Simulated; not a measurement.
Wanted: the native input for a run.

```yaml
Task: relaxation of cell and atoms
Functional: LDA
Potentials_or_basis: built-in PAW
Cutoff: "420 eV (not typed: the program's choice for these potentials)"
k_mesh: 6 × 6 × 3
Occupations: fermi-dirac, width 0.05 eV
Spin: no spin polarisation
Target_pressure: 30 GPa
Target_pressure_GPa: 30
```

In2Se3:

```
In Se
1.0
     3.97541    0.00000    0.00000
     1.98610    3.44403    0.00000
     0.01644    0.02833    9.86408
In Se
2 3
Direct
  0.66685 0.66583 0.18963
  0.33315 0.33417 0.81037
  0.66656 0.66882 0.67635
  0.33344 0.33118 0.32365
  0.00000 0.00000 0.00000
```

The cell comes from a database or a generator and needn't be the stable form of this composition.

The input as run:

input.yaml

```yaml
crystal:
  lattice:
    - [3.9754087609, 0.0, 0.0]
    - [1.986098734, 3.4440312671, 0.0]
    - [0.0164400351, 0.028333768, 9.864078364]
  atoms:
    - { symbol: In, position: [0.66684806, 0.66583123, 0.1896293] }
    - { symbol: In, position: [0.33315194, 0.33416877, 0.8103707] }
    - { symbol: Se, position: [0.6665612, 0.66881569, 0.67634528] }
    - { symbol: Se, position: [0.3334388, 0.33118431, 0.32365472] }
    - { symbol: Se, position: [0.0, 0.0, 0.0] }
hamiltonian:
  xc: lda
  pseudopotentials: { kind: paw }
kpoints:
  mp_grid: { grid: [6, 6, 3] }
scf:
  occupations: { method: fermi_dirac, width: 0.05 }
output:
  forces: true
  stress: true
  eigenvalues: true
  write_density: true
  write_potential: true
  elf: true
  volumetric_format: npy
relax:
  f_tol: 0.01
  max_steps: 40
  cell: { stress_tol: 0.05, p_target: 30.0 }
```

Potentials or basis: built-in PAW.

Run with:

```sh
$ dft run input.yaml --threads 2 --pin off --max-ram 5632MiB --backend cpu --events-out ev --progress --plain --runs-dir out
```

Results of the run:

```json
{
  "Relaxed volume": "18.18 Å³/atom",
  "Relaxed cell": "a = 3.574 Å, b = 3.575 Å, c = 8.212 Å, α = 90.00°, β = 90.00°, γ = 60.02°",
  "Space group after relaxing (to 0.05 Å)": "P-3m1 (No. 164)",
  "Energy change on relaxing (the enthalpy is what falls)": "+397.4 meV/atom",
  "Ionic steps": "9",
  "Pressure after relaxing": "30.0 GPa",
  "Band gap on the k mesh": "none (metal or under the smearing width)"
}
```

Caveat: the volume moved by over 15 %; the plane-wave basis is chosen anew once the cell has moved, so the energies of steps on either side of that aren't comparable; the PAW data sets come from PBE, with cores solved anew for the run's functional, which leaves a small shift of forces and pressure.

Run time: 93 s on 2 threads of Arm Neoverse V2, on a shared host, peak memory 0.54 GiB.
